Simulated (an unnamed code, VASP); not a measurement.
## CdO in VASP and in the unnamed code

INCAR

```
  PREC = Accurate
  ENCUT = 520
  EDIFF = 1E-7
  ISMEAR = -1
  SIGMA = 0.05
  LREAL = F
  LASPH = T
  NELM = 60
  ALGO = Normal
  ISIF = 2
  LWAVE = F
  LCHARG = F
  GGA = PE
  NBANDS = 26
```

File KPOINTS:

```
Automatic mesh
0
Gamma
  8 8 5
```

Contents of POSCAR:

```
CdO
1.0
    3.6438946123      0.0000000000      0.0000000000
   -1.8219473062      3.1557053030      0.0000000000
    0.0000000000      0.0000000000      5.7284941100
Cd O
2 2
Direct
    0.3333333333      0.6666666667      0.9986615200
    0.6666666667      0.3333333333      0.4986615200
    0.3333333333      0.6666666667      0.3862384800
    0.6666666667      0.3333333333      0.8862384800
```

File input.yaml:

```yaml
crystal:
  lattice:
    - [3.6438946123, 0.0, 0.0]
    - [-1.8219473062, 3.155705303, 0.0]
    - [0.0, 0.0, 5.72849411]
  atoms:
    - { symbol: Cd, position: [0.3333333333, 0.6666666667, 0.99866152] }
    - { symbol: Cd, position: [0.6666666667, 0.3333333333, 0.49866152] }
    - { symbol: O, position: [0.3333333333, 0.6666666667, 0.38623848] }
    - { symbol: O, position: [0.6666666667, 0.3333333333, 0.88623848] }
hamiltonian:
  xc: pbe
  pseudopotentials: { kind: paw }
kpoints:
  mp_grid: { grid: [8, 8, 5] }
scf:
  occupations: { method: fermi_dirac, width: 0.05 }
output:
  forces: true
  stress: true
  eigenvalues: true
```

Measurements of this composition are mostly on another form, of space group No. 225.

Alike in both runs: task single point; functional PBE; k mesh 8 × 8 × 5; occupations fermi-dirac, width 0.05 eV; no spin polarisation.

```csv
,VASP,unnamed code
version,VASP 6.6.1,unnamed code
potentials or method,"VASP PAW PBE potentials, release 64 (Cd, O)",unnamed-code PAW
plane-wave cutoff (eV),520,420
valence electrons in the cell,36,52
```

|  | VASP | unnamed code | unnamed code less VASP |
| --- | --- | --- | --- |
| gap on the k mesh at the Fermi level (eV) | none | none | - |
| pressure (GPa) | 3.8 | 2.5 | -1.24 |
| largest component of the traceless stress (GPa) | 0.10 | 0.04 | -0.059 |
| rms of the force components (eV/Å) | 0.006 | 0.004 | -0.0016 |

Atom by atom the forces differ by 0.002 eV/Å (rms over components). A gap of «none» marks a metal or a gap that the smearing closes. The functional is the same, so the differences come from potentials, cutoffs and numerics. The two sets of potentials don't hold the same shells in valence.

Caveats: the pressure holds a Pulay correction of +0.4 GPa for the finite cutoff (unnamed code).

Time and hardware:

|  | VASP | unnamed code |
| --- | --- | --- |
| wall time | not given | 4.3 s |
| run on | 1 core | 1 thread |
| processor | Intel Xeon Platinum 8488C (Sapphire Rapids) | Intel Xeon at 2.3 GHz |
| launch command | `mpirun -np 1 vasp_std > vasp.out` | `dft run input.yaml --threads 1 --pin off --max-ram 3584MiB --backend cpu --events-out ev --progress --plain --runs-dir out` |

Each run was timed once on a shared host, so it is rough. A time includes anything else that the run computed. The unnamed code was a development build. These times show the scale of the cost.
